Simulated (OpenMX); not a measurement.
# InAs (P1) in OpenMX: convergence with criterion

Aim: find how far criterion must go before the results for InAs settle, at LDA. This setting moves, with any that are tied to it; all else stays.

Program: OpenMX 3.8.5. These are calculated values, not measurements. Logs are shortened: lines on timing, memory, paths and dates and some standing lists are left out, and cuts for length are marked.

## Step 1: The cell of the first run

The typed cell holds 4 atoms: a = 4.311 Å, b = 4.311 Å, c = 7.089 Å, α = 90.00°, β = 90.00°, γ = 120.00°.

The cell comes from a database or a generator and needn't be the stable form of this composition.

The cell isn't the ideal one: atoms moved at random, drawn with an rms of 0.15 Å.

## Step 2: With criterion 1.0e-3

Input file InAs.dat:

```
System.CurrrentDirectory             ./
System.Name                          InAs
DATA.PATH                            ./DFT_DATA13
level.of.stdout                      1
level.of.fileout                     0
Species.Number                       2
<Definition.of.Atomic.Species
  In  In7.0-s3p2d1           In_CA13
  As  As7.0-s3p2d1           As_CA13
Definition.of.Atomic.Species>

Atoms.Number                         4
Atoms.SpeciesAndCoordinates.Unit     Ang
<Atoms.SpeciesAndCoordinates
    1  In    0.0261292379    2.4912799400    0.1763193637   6.500  6.500
    2  In    2.0944671960    1.3159601470    3.5055816889   6.500  6.500
    3  As    0.1087378118    2.5331468338    2.6837645991   7.500  7.500
    4  As    2.0957024120    1.1851471063    6.1400579619   7.500  7.500
Atoms.SpeciesAndCoordinates>

Atoms.UnitVectors.Unit               Ang
<Atoms.UnitVectors
     4.3113997005    0.0000000000    0.0000000000
    -2.1556998503    3.7337816665    0.0000000000
     0.0000000000    0.0000000000    7.0887855800
Atoms.UnitVectors>

scf.XcType                           LDA
scf.SpinPolarization                 off
scf.ElectronicTemperature            580.226
scf.energycutoff                     500.0
scf.maxIter                          100
scf.EigenvalueSolver                 band
scf.Kgrid                            5 5 3
scf.Mixing.Type                      rmm-diisk
scf.Init.Mixing.Weight               0.05
scf.Min.Mixing.Weight                0.001
scf.Max.Mixing.Weight                0.3
scf.Mixing.History                   25
scf.Mixing.StartPulay                8
scf.criterion                        1.0e-3
scf.stress.tensor                    on
MD.Type                              nomd
```

Potentials or basis: OpenMX 2013 LDA set, In7.0-s3p2d1, As7.0-s3p2d1, grid cutoff 500 Ry.

Run with:

```
$ openmx InAs.dat -nt 1 > InAs.std
```

It took 57 s on 1 thread of Arm Neoverse V1, shared host; peak memory 1.1 GiB.

What came out:

```yaml
Free_energy: -8901.3209 eV
Pressure: 1.4 GPa
Largest_force: 2.170 eV/Å
Band_gap_on_the_k_mesh: 0.19 eV, indirect (least direct gap 0.23 eV)
Mulliken_charges: In +0.23, +0.30; As -0.28, -0.25 e
```

## Step 3: With criterion 1.0e-4

Edit InAs.dat of step 2 so:

```diff
@@ -40,3 +40,3 @@
 scf.Mixing.StartPulay                8
-scf.criterion                        1.0e-3
+scf.criterion                        1.0e-4
 scf.stress.tensor                    on
```

Potentials or basis: OpenMX 2013 LDA set, In7.0-s3p2d1, As7.0-s3p2d1, grid cutoff 500 Ry.

Run with:

```
$ openmx InAs.dat -nt 1 > InAs.std
```

Wall time 59 s (1 thread of Arm Neoverse V1, shared host); peak memory 1.1 GiB.

Results:

```
Free energy            : -8901.3209 eV
Pressure               : 1.4 GPa
Largest force          : 2.169 eV/Å
Band gap on the k mesh : 0.19 eV, indirect (least direct gap 0.23 eV)
Mulliken charges       : In +0.23, +0.30; As -0.28, -0.25 e
```

## Step 4: With criterion 1.0e-5

Edit InAs.dat of step 3 so:

```diff
@@ -40,3 +40,3 @@
 scf.Mixing.StartPulay                8
-scf.criterion                        1.0e-4
+scf.criterion                        1.0e-5
 scf.stress.tensor                    on
```

Run with:

```
$ openmx InAs.dat -nt 1 > InAs.std
```

Run time: 61 s. Hardware: 1 thread of Arm Neoverse V1, shared host; peak memory 1.1 GiB.

What came out:

- Free energy: -8901.3209 eV
- Pressure: 1.4 GPa
- Largest force: 2.169 eV/Å
- Band gap on the k mesh: 0.19 eV, indirect (least direct gap 0.23 eV)
- Mulliken charges: In +0.23, +0.30; As -0.28, -0.25 e

## Step 5: With criterion 1.0e-6

Edit InAs.dat of step 4 so:

```diff
@@ -40,3 +40,3 @@
 scf.Mixing.StartPulay                8
-scf.criterion                        1.0e-5
+scf.criterion                        1.0e-6
 scf.stress.tensor                    on
```

Run with:

```
$ openmx InAs.dat -nt 1 > InAs.std
```

Wall time 63 s (1 thread of Arm Neoverse V1, shared host); peak memory 1.1 GiB.

Results:

| Item | Value |
| --- | --- |
| Free energy | -8901.3209 eV |
| Pressure | 1.4 GPa |
| Largest force | 2.169 eV/Å |
| Band gap on the k mesh | 0.19 eV, indirect (least direct gap 0.23 eV) |
| Mulliken charges | In +0.23, +0.30; As -0.28, -0.25 e |

## Step 6: With criterion 1.0e-7

Edit InAs.dat of step 5 so:

```diff
@@ -40,3 +40,3 @@
 scf.Mixing.StartPulay                8
-scf.criterion                        1.0e-6
+scf.criterion                        1.0e-7
 scf.stress.tensor                    on
```

Potentials or basis: OpenMX 2013 LDA set, In7.0-s3p2d1, As7.0-s3p2d1, grid cutoff 500 Ry.

Run with:

```
$ openmx InAs.dat -nt 1 > InAs.std
```

Run time: 65 s. Hardware: 1 thread of Arm Neoverse V1, shared host; peak memory 1.1 GiB.

Results:

* Free energy: -8901.3209 eV
* Pressure: 1.4 GPa
* Largest force: 2.169 eV/Å
* Band gap on the k mesh: 0.19 eV, indirect (least direct gap 0.23 eV)
* Mulliken charges: In +0.23, +0.30; As -0.28, -0.25 e

## Step 7: With criterion 1.0e-8

Edit InAs.dat of step 6 so:

```diff
@@ -40,3 +40,3 @@
 scf.Mixing.StartPulay                8
-scf.criterion                        1.0e-7
+scf.criterion                        1.0e-8
 scf.stress.tensor                    on
```

Run with:

```
$ openmx InAs.dat -nt 1 > InAs.std
```

It took 70 s on 1 thread of Arm Neoverse V1, shared host; peak memory 1.1 GiB.

Results:

| Item | Value |
| --- | --- |
| Free energy | -8901.3209 eV |
| Pressure | 1.4 GPa |
| Largest force | 2.169 eV/Å |
| Band gap on the k mesh | 0.19 eV, indirect (least direct gap 0.23 eV) |
| Mulliken charges | In +0.23, +0.30; As -0.28, -0.25 e |

## Step 8: With criterion 1.0e-9

Edit InAs.dat of step 7 so:

```diff
@@ -40,3 +40,3 @@
 scf.Mixing.StartPulay                8
-scf.criterion                        1.0e-8
+scf.criterion                        1.0e-9
 scf.stress.tensor                    on
```

Run with:

```
$ openmx InAs.dat -nt 1 > InAs.std
```

Wall time 70 s (1 thread of Arm Neoverse V1, shared host); peak memory 1.1 GiB.

Results:

```
Free energy            : -8901.3209 eV
Pressure               : 1.4 GPa
Largest force          : 2.169 eV/Å
Band gap on the k mesh : 0.19 eV, indirect (least direct gap 0.23 eV)
Mulliken charges       : In +0.23, +0.30; As -0.28, -0.25 e
```

## Step 9: With criterion 1.0e-10

Edit InAs.dat of step 8 so:

```diff
@@ -40,3 +40,3 @@
 scf.Mixing.StartPulay                8
-scf.criterion                        1.0e-9
+scf.criterion                        1.0e-10
 scf.stress.tensor                    on
```

Potentials or basis: OpenMX 2013 LDA set, In7.0-s3p2d1, As7.0-s3p2d1, grid cutoff 500 Ry.

Run with:

```
$ openmx InAs.dat -nt 1 > InAs.std
```

InAs.out:

```text
Required cutoff energy (Ryd) for 3D-grids = 500.0000
      Used cutoff energy (Ryd) for 3D-grids = 495.6148, 495.6148, 506.8750
  Num. of grids of a-, b-, and c-axes = 50, 50, 96

  Num.Grid1.    50
  Num.Grid2.    50
  Num.Grid3.    96

  Cell_Volume =    770.079484410625 (Bohr^3)
  GridVol     =      0.003208664518 (Bohr^3)
  Cell vectors (bohr) of the grid cell (gtv)
    gtv_a =  0.162947281224,  0.000000000000,  0.000000000000
    gtv_b = -0.081473640614,  0.141116485017,  0.000000000000
    gtv_c =  0.000000000000,  0.000000000000,  0.139540232687
    |gtv_a| =  0.162947281224
    |gtv_b| =  0.162947281225
    |gtv_c| =  0.139540232687

***********************************************************

***********************************************************
                  SCF history at MD= 1
***********************************************************

   SCF=   1  NormRD=  1.000000000000  Uele= -48.839365367974
   SCF=   2  NormRD=  1.084652284488  Uele= -48.807748851974
   SCF=   3  NormRD=  1.048585283171  Uele= -48.800964546206
   SCF=   4  NormRD=  0.603289231503  Uele= -48.721030656118
   SCF=   5  NormRD=  0.370159263196  Uele= -48.729581913637
   SCF=   6  NormRD=  0.241411905753  Uele= -48.767457346591
   SCF=   7  NormRD=  0.164693936973  Uele= -48.809591301832
   SCF=   8  NormRD=  0.115545989313  Uele= -48.846643406475
   SCF=   9  NormRD=  0.012199393459  Uele= -48.952322815192
   SCF=  10  NormRD=  0.002802466046  Uele= -48.954814391229
   SCF=  11  NormRD=  0.001998465615  Uele= -48.952927519963
   SCF=  12  NormRD=  0.000310262428  Uele= -48.952612085488
   SCF=  13  NormRD=  0.000196125712  Uele= -48.952592048546
   SCF=  14  NormRD=  0.000012662979  Uele= -48.952599616055
   SCF=  15  NormRD=  0.000001286930  Uele= -48.952598697472
   SCF=  16  NormRD=  0.000000321396  Uele= -48.952598603695
   SCF=  17  NormRD=  0.000000029405  Uele= -48.952598727741
   SCF=  18  NormRD=  0.000000002698  Uele= -48.952598728334
   SCF=  19  NormRD=  0.000000000371  Uele= -48.952598727078
   SCF=  20  NormRD=  0.000000000034  Uele= -48.952598727178
   SCF=  21  NormRD=  0.000000000003  Uele= -48.952598727188

***********************************************************
        Total energy (Hartree) at MD = 1
***********************************************************

  Uele.        -48.952598727188

  Ukin.        293.400826334452
  UH0.       -2444.862652574089
  UH1.           0.017541233460
  Una.        -275.965340556679
  Unl.         -12.779898238171
  Uxc0.        -25.646812213606
  Uxc1.        -25.646812213606
  Ucore.      2164.365700929669
  Uhub.          0.000000000000
  Ucs.           0.000000000000
  Uzs.           0.000000000000
  Uzo.           0.000000000000
  Uef.           0.000000000000
  UvdW           0.000000000000
  Utot.       -327.117447298571

  Note:
[... 19 lines left out ...]
  (see also PRB 72, 045121(2005) for the energy contributions)

  Chemical potential (Hartree)      -0.165648901633

***********************************************************
           Eigenvalues (Hartree) of SCF KS-eq.
***********************************************************

   Chemical Potential (Hatree) =  -0.16564890163320
   Number of States            =  55.99999999999995
   Eigenvalues
              Up-spin           Down-spin

   kloop=0
   k1=  -0.40000 k2=  -0.40000 k3=  -0.33333

    1   -1.47119740831413  -1.47119740831413
    2   -1.47075773295325  -1.47075773295325
    3   -1.46914184235835  -1.46914184235835
    4   -1.46827128454298  -1.46827128454298
    5   -1.46809178568572  -1.46809178568572
    6   -1.44980965849242  -1.44980965849242
[... 65 lines left out ...]
   33    0.04385037240783   0.04385037240783
   34    0.09140973330981   0.09140973330981
   [... 22 higher levels ...]

   [... 35 further k-points ...]

   kloop=37
   k1=   0.00000 k2=  -0.00000 k3=   0.00000

    1   -1.47123131296588  -1.47123131296588
    2   -1.47083144062345  -1.47083144062345
    3   -1.46935558757516  -1.46935558757516
    4   -1.46830691247170  -1.46830691247170
    5   -1.46815034992254  -1.46815034992254
    6   -1.44984597353992  -1.44984597353992
[... 26 lines left out ...]
   33   -0.00280243138910  -0.00280243138910
   34    0.02807820434387   0.02807820434387
   [... 22 higher levels ...]

***********************************************************
                   Mulliken populations
***********************************************************

  Total spin moment (muB)   0.000000000

                    Up spin      Down spin     Sum           Diff
      1   In      6.384916006  6.384916006  12.769832011   0.000000000
      2   In      6.351707825  6.351707825  12.703415651   0.000000000
      3   As      7.639240804  7.639240804  15.278481607   0.000000000
      4   As      7.624135366  7.624135366  15.248270731   0.000000000

 Sum of MulP: up   =    28.00000 down          =    28.00000
              total=    56.00000 ideal(neutral)=    56.00000

  Decomposed Mulliken populations

    1   In          Up spin      Down spin     Sum           Diff
            multiple
  s           0    0.691545957  0.691545957   1.383091915   0.000000000
   sum over m      0.691545957  0.691545957   1.383091915   0.000000000
  s           1    0.002188770  0.002188770   0.004377539   0.000000000
   sum over m      0.002188770  0.002188770   0.004377539   0.000000000
  s           2   -0.000556870 -0.000556870  -0.001113740   0.000000000
   sum over m     -0.000556870 -0.000556870  -0.001113740   0.000000000
   sum over m+mul  0.693177857  0.693177857   1.386355714   0.000000000
  px          0    0.247209519  0.247209519   0.494419038   0.000000000
  py          0    0.245814302  0.245814302   0.491628604   0.000000000
  pz          0    0.231763251  0.231763251   0.463526502   0.000000000
   sum over m      0.724787072  0.724787072   1.449574144   0.000000000
  px          1   -0.009176867 -0.009176867  -0.018353735   0.000000000
  py          1   -0.008463424 -0.008463424  -0.016926849   0.000000000
  pz          1   -0.007155103 -0.007155103  -0.014310205   0.000000000
   sum over m     -0.024795394 -0.024795394  -0.049590789   0.000000000
   sum over m+mul  0.699991678  0.699991678   1.399983355   0.000000000
  d3z^2-r^2   0    0.997354075  0.997354075   1.994708149   0.000000000
  dx^2-y^2    0    0.998847870  0.998847870   1.997695740   0.000000000
  dxy         0    0.998818348  0.998818348   1.997636695   0.000000000
[... 66 lines left out ...]
  px          0    0.601577623  0.601577623   1.203155245   0.000000000
  py          0    0.594271524  0.594271524   1.188543048   0.000000000
  pz          0    0.565065655  0.565065655   1.130131310   0.000000000
   sum over m      1.760914801  1.760914801   3.521829603   0.000000000
  px          1   -0.011129283 -0.011129283  -0.022258566   0.000000000
  py          1   -0.012004054 -0.012004054  -0.024008108   0.000000000
  pz          1   -0.016974284 -0.016974284  -0.033948569   0.000000000
   sum over m     -0.040107621 -0.040107621  -0.080215243   0.000000000
   sum over m+mul  1.720807180  1.720807180   3.441614360   0.000000000
  d3z^2-r^2   0    0.999839224  0.999839224   1.999678449   0.000000000
  dx^2-y^2    0    0.999900643  0.999900643   1.999801286   0.000000000
  dxy         0    0.999892842  0.999892842   1.999785684   0.000000000
  dxz         0    0.999894323  0.999894323   1.999788646   0.000000000
  dyz         0    0.999880040  0.999880040   1.999760081   0.000000000
   sum over m      4.999407072  4.999407072   9.998814145   0.000000000
   sum over m+mul  4.999407072  4.999407072   9.998814145   0.000000000

***********************************************************
       xyz-coordinates (Ang) and forces (Hartree/Bohr)
***********************************************************

<coordinates.forces
  4
    1    In     0.02613   2.49128   0.17632  -0.007481933061 -0.006524430057 -0.040998895327
    2    In     2.09447   1.31596   3.50558   0.033088065107 -0.011394704193  0.011755791457
    3    As     0.10874   2.53315   2.68376  -0.033444664464  0.011427641278  0.010806332003
    4    As     2.09570   1.18515   6.14006   0.008331649178  0.006340619143  0.019284146825
coordinates.forces>

***********************************************************
       Fractional coordinates of the final structure
***********************************************************

     1     In     0.33967400001208   0.66722700000166   0.02487299999558
     2     In     0.66202100000151   0.35244699999654   0.49452499999302
     3     As     0.36444099999441   0.67843999999457   0.37859300000156
     4     As     0.64478999999591   0.31741199999274   0.86616499999990
```

InAs.std:

```text
*******************************************************
 Welcome to OpenMX   Ver. 3.8.5
 Copyright (C), 2002-2014, T. Ozaki
 OpenMX comes with ABSOLUTELY NO WARRANTY.
 This is free software, and you are welcome to
 redistribute it under the constitution of the GNU-GPL.
*******************************************************
[... 230 lines left out ...]
  Uzs   =       0.000000000000
  Uzo   =       0.000000000000
  Uef   =       0.000000000000
  UvdW  =       0.000000000000
  Utot  =    -327.117447298571

*******************************************************
             MD or geometry opt. at MD = 1
*******************************************************

outputting data on grids to files...

The calculation was normally finished.
```

Wall time 76 s (1 thread of Arm Neoverse V1, shared host); peak memory 1.1 GiB.

What came out:

```
Free energy            : -8901.3209 eV
Pressure               : 1.4 GPa
Largest force          : 2.169 eV/Å
Band gap on the k mesh : 0.19 eV, indirect (least direct gap 0.23 eV)
Mulliken charges       : In +0.23, +0.30; As -0.28, -0.25 e
```

## Step 10: Summary

```csv
criterion,"energy less the tightest run, at zero smearing (meV/atom)",SCF cycles,CPU time (s),peak memory (GiB)
1.0e-3,0.01,12,57,1.1
1.0e-4,-0.01,13,59,1.1
1.0e-5,0.00,14,61,1.1
1.0e-6,0.00,15,63,1.1
1.0e-7,0.00,16,65,1.1
1.0e-8,0.00,18,70,1.1
1.0e-9,0.00,18,70,1.1
1.0e-10,0.00,21,76,1.1
```

Against the tightest run, the energy stays within 1 meV/atom from 1.0e-3 on. The tightest run that finished is the yardstick and may itself not be fully converged.

Caveats: spin-orbit coupling is left out, which moves the levels of the heavy elements; an odd mesh through Γ misses points on the zone boundary, where band edges often lie; the basis of atomic orbitals isn't converged, which shifts pressures, moduli and gaps.
